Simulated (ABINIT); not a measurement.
AlPt:

```xyz
2
Lattice="3.0915 0.0000 0.0000 0.0000 3.0915 0.0000 0.0000 0.0000 3.0915" Properties=species:S:1:pos:R:3 pbc="T T T"
Pt    1.5458    1.5458    1.5458
Al    0.0000    0.0000    0.0000
```

Measurements of this composition are mostly on another form, of space group No. 198.

```yaml
Program: ABINIT 10.8.3 (patched build)
Task: relaxation of cell and atoms
Functional: PBEsol
Potentials_or_basis: unnamed-code PAW PBE default generated set, frozen core
Cutoff: 419 eV
k_mesh: 7 × 7 × 7
Occupations: fermi-dirac, width 0.05 eV
Spin: no spin polarisation
```

At the start: pressure -5.8 GPa; volume 14.77 Å³/atom.

Q: How do energy, volume and symmetry change on relaxing?

A: Over 4 steps the energy falls by 8.4 meV/atom and the volume is 14.33 Å³/atom (-3.0 %); space group Pm-3m (No. 221, to 0.05 Å).

The path:
```csv
step,energy change (eV),largest force (eV/Å),pressure (GPa),volume (Å³)
1,0.0000,0.0000,-5.83,29.55
2,-0.0138,0.0000,-2.56,29.02
3,-0.0168,0.0000,0.13,28.63
4,-0.0168,0.0000,0.00,28.65
```

Final structure:
```yaml
crystal:
  lattice:
    - [3.05996, 0.00000, 0.00000]
    - [0.00000, 3.05996, 0.00000]
    - [0.00000, 0.00000, 3.05996]
  atoms:
    - { symbol: Pt, position: [0.50000, 0.50000, 0.50000] }
    - { symbol: Al, position: [0.00000, 0.00000, 0.00000] }
```

Caveat: the PAW data sets were made with another functional, which shifts forces and pressure a little; the atomic spheres overlap.

Timing: a run of the PBEsol cell relaxation behind this (2 atoms in its input) took 1.7 min (wall time) on one thread of Arm Neoverse V2. Launch command: `abinit run.abi > log 2>&1`. The host was shared with other jobs.
